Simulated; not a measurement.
**BaCu₂S₂: do the settings matter for the field gradients?**

Cell: a measured structure from the Crystallography Open Database (COD), atoms as given.

Space group Pna2_1 (No. 33); a = 9.2458, b = 10.3523, c = 4.0389 Å.

```
site  Wyckoff  site symmetry       x       y       z
  Ba       4a              1  0.2403  0.3233  0.1292
 Cu5       4a              1  0.0559  0.6115  0.1302
 Cu9       4a              1  0.5831  0.4555  0.1315
 S13       4a              1  0.5182  0.3319  0.6250
 S17       4a              1  0.1588  0.5394  0.6250
```

One atom of each set is listed.

Reference run. The numbers come from a DFT calculation (PBE, plane waves and PAW, scalar-relativistic, 420 eV cutoff, Γ-centred 3×3×7 k-points, Fermi–Dirac smearing 0.02 eV).

Problem. The input is changed as follows: `kpoints.mp_grid.grid`: [3, 3, 7] → [4, 4, 9]. What happens to V_zz (10²¹ V/m²) and η?

Solution. 

```
site  V_zz reference  η reference  V_zz changed  η changed
  Ba           -5.85         0.15         -5.86       0.15
 Cu5           -2.27         0.59         -2.27       0.59
 Cu9           -1.05         0.91         -1.05       0.91
 S13           -7.19         0.94         -7.20       0.94
 S17           -4.23         0.69         -4.23       0.69
```

No V_zz moves by more than 0.01. SCF iterations: 8 and 8.

On the reference run: Without spin–orbit coupling (the program notes it for Ba) the gradients can shift by some per cent, and by up to a factor of two, as the program warns.

Time and hardware: of two timed runs behind this (inputs of 20 atoms), the shorter needed 2.5 min of wall time and the longer 6 min, on one thread of Intel Xeon Platinum 8259CL (Skylake/Cascade Lake). Launch command: `dft run input.yaml --threads 1 --pin off --max-ram 3072MiB --backend cpu --events-out ev --progress --plain --runs-dir out`. The hosts were shared, so the times are rough. The program was a development build.
